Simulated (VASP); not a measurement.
# BaO: RPA energy, by functional

BaO, Fm-3m (no. 225), 2 atoms in the cell.

| Functional | RPA correlation energy, extrapolated (eV) | Correlation energy at the largest cutoff (eV) | Total energy with exact exchange and no correlation (eV) | Total energy in the RPA (eV) | Time (s) |
|---|---|---|---|---|---|
| PBE | -24.565 | -22.815 | -24.834 | -49.399 | 45 |
| PBEsol | -24.659 | -22.919 | -24.752 | -49.411 | 44 |

Limits: The cell's absolute correlation energy isn't converged; only differences at like settings carry meaning.

## Input of the first row

INCAR.step1:
```
  ISMEAR = 0
  SIGMA = 0.05
  EDIFF = 1E-8
  PREC = Accurate
  LASPH = T
  LREAL = F
  LCHARG = F
  ENCUT = 450
  GGA = PE
  LWAVE = T
  ALGO = Normal
```

INCAR.step2:
```
  ISMEAR = 0
  SIGMA = 0.05
  EDIFF = 1E-8
  PREC = Accurate
  LASPH = T
  LREAL = F
  LCHARG = F
  ENCUT = 450
  GGA = PE
  ALGO = Eigenval
  NELM = 1
  LWAVE = F
  PRECFOCK = Fast
  LHFCALC = T
  AEXX = 1.0
  ALDAC = 0.0
  AGGAC = 0.0
  HFRCUT = -1
```

INCAR.step3:
```
  ISMEAR = 0
  SIGMA = 0.05
  EDIFF = 1E-8
  PREC = Accurate
  LASPH = T
  LREAL = F
  LCHARG = F
  ENCUT = 450
  GGA = PE
  ALGO = Exact
  NELM = 1
  NBANDS = 934
  LWAVE = T
  LOPTICS = T
```

INCAR.step4:
```
  ISMEAR = 0
  SIGMA = 0.05
  EDIFF = 1E-8
  PREC = Accurate
  LASPH = T
  LREAL = F
  LCHARG = F
  ENCUT = 450
  GGA = PE
  ALGO = ACFDT
  NOMEGA = 12
  NBANDS = 936
  LWAVE = F
  PRECFOCK = Fast
```

KPOINTS:
```
k-points
0
Gamma
  2 2 2
```

POSCAR:
```
BaO
1.0
    0.0000000000      2.7500000000      2.7500000000
    2.7500000000      0.0000000000      2.7500000000
    2.7500000000      2.7500000000      0.0000000000
Ba O
1 1
Direct
    0.0000000000      0.0000000000      0.0000000000
    0.5000000000      0.5000000000      0.5000000000
```

Commands (each step's output is kept before the next begins):
```
cat potpaw_PBE.64/Ba_sv_GW/POTCAR potpaw_PBE.64/O_GW/POTCAR > POTCAR
cp INCAR.step1 INCAR
mpirun -np 4 vasp_std > vasp.out
cp INCAR.step2 INCAR
mpirun -np 4 vasp_std > vasp.out
cp INCAR.step3 INCAR
mpirun -np 4 vasp_std > vasp.out
cp INCAR.step4 INCAR
mpirun -np 4 vasp_std > vasp.out
```

Changes of the last row against the first:
```
(steps 1 and 3 and 4)
- GGA = PE
+ GGA = PS
```

VASP 6.6.1 took 45 s on 4 cores (Intel Xeon Platinum 8375C @ 2.90GHz (Ice Lake)), a shared host.
